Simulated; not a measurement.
# InGa$_{3}$N$_{4}$ (P3m1), zone-centre modes

Level of theory: DFT PBEsol, scalar-relativistic, plane waves, PAW. Cutoff 420 eV, Γ-centred 12×12×4 k-points, Gaussian smearing of 0.05 eV. No spin polarisation.

The undisturbed cell (relaxed at this level; it needn't be the usual structure):

```
In Ga N
1.0
     3.26399    0.00000    0.00000
    -1.63199    2.82670    0.00000
     0.00000    0.00000   10.71344
In Ga N
1 3 4
Direct
  0.00000 0.00000 0.99786
  0.66667 0.33333 0.25936
  0.66667 0.33333 0.73802
  0.00000 0.00000 0.49855
  0.66667 0.33333 0.07984
  0.66667 0.33333 0.55610
  0.00000 0.00000 0.31671
  0.00000 0.00000 0.79536
```

Harmonic modes by finite displacements of 0.02 Å, without the LO–TO term.

**Question.** At this geometry, is the structure stable against these modes?

**Answer.** Yes: no mode is imaginary beyond 10 cm⁻¹, and only the three translations lie near zero.

**Question.** List the wavenumbers in cm⁻¹.

**Answer.** 0, 0, 0, 76, 76, 98, 98, 128, 128, 198, 223, 306, 491, 491, 500, 500, 504, 504, 512, 547, 547, 634, 676, 706.

Run time: a run of the PBEsol phonon calculation behind this took 9.6 min (wall time) on 2 threads of Arm Neoverse V1, with a peak memory of 0.88 GiB. The host was shared, so the time is rough. The program was a development build.
